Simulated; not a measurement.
EuCd2P2:

```
Eu Cd P
1.0
     4.33973    0.00000    0.00000
    -2.16986    3.75832    0.00000
     0.00000    0.00000    7.13262
Eu Cd P
1 2 2
Direct
  0.00000 0.00000 0.00000
  0.33333 0.66667 0.63841
  0.66667 0.33333 0.36159
  0.33333 0.66667 0.24703
  0.66667 0.33333 0.75297
```

The cell is a database's computed one.

| Item | Value |
| --- | --- |
| Program | unnamed code |
| Task | relaxation of cell and atoms |
| Functional | BLYP |
| Dispersion | D3(BJ) |
| Potentials or basis | built-in PAW |
| Cutoff | 420 eV (not typed: the program's choice for these potentials) |
| k mesh | 7 × 7 × 4 |
| Occupations | fermi-dirac, width 0.05 eV |
| Spin | collinear spin, ferromagnetic start |
| Starting moments | [7.0, 0.0, 0.0, 0.0, 0.0] μB |

At the start: volume 23.27 Å³/atom.

Question: How do energy, volume and symmetry change on relaxing?

Answer: It ends after 5 steps and the volume is 22.45 Å³/atom (-3.5 %); space group P-3m1 (No. 164, to 0.05 Å); moment 6.97 μB per cell.

Step by step:
```csv
step,energy change (eV),largest force (eV/Å),volume (Å³)
1,0.0000,0.2386,116.33
2,-0.0317,0.1765,110.65
3,-0.0394,0.0195,112.21
4,-0.0395,0.0047,112.23
5,-0.0379,0.0047,112.23
```

Final structure:
```cif
data_structure
_symmetry_space_group_name_H-M 'P 1'
_symmetry_Int_Tables_number 1
_cell_length_a 4.3121
_cell_length_b 4.3121
_cell_length_c 6.9694
_cell_angle_alpha 90.000
_cell_angle_beta 90.000
_cell_angle_gamma 120.000
_cell_volume 112.23
loop_
_atom_site_label
_atom_site_type_symbol
_atom_site_fract_x
_atom_site_fract_y
_atom_site_fract_z
_atom_site_occupancy
Eu1 Eu 0.00000 0.00000 0.00000 1
Cd1 Cd 0.33333 0.66667 0.63880 1
Cd2 Cd 0.66667 0.33333 0.36120 1
P1 P 0.33333 0.66667 0.23942 1
P2 P 0.66667 0.33333 0.76058 1
```

Caveat: the plane-wave basis is chosen anew once the cell has moved, so the energies of steps on either side of that aren't comparable; a cell with one magnetic atom can't hold antiferromagnetic order, which such compounds often take; without U or exact exchange the f levels are misplaced, which can close gaps and shift moments and volumes; pairwise dispersion overbinds metals, which lowers pressure and volume; the PAW data sets come from PBE, with cores solved anew for the run's functional, which leaves a small shift of forces and pressure.

Cost: the BLYP+D3(BJ) cell relaxation behind this (5 atoms in its input) took 15 s (wall time) on 2 threads of AMD EPYC 9R45 (Zen 5), with a peak memory of 0.64 GiB. The command was `dft run input.yaml --threads 2 --pin off --max-ram 5632MiB --backend cpu --events-out ev --progress --plain --runs-dir out`. The host was shared with other jobs. The program was a development build.
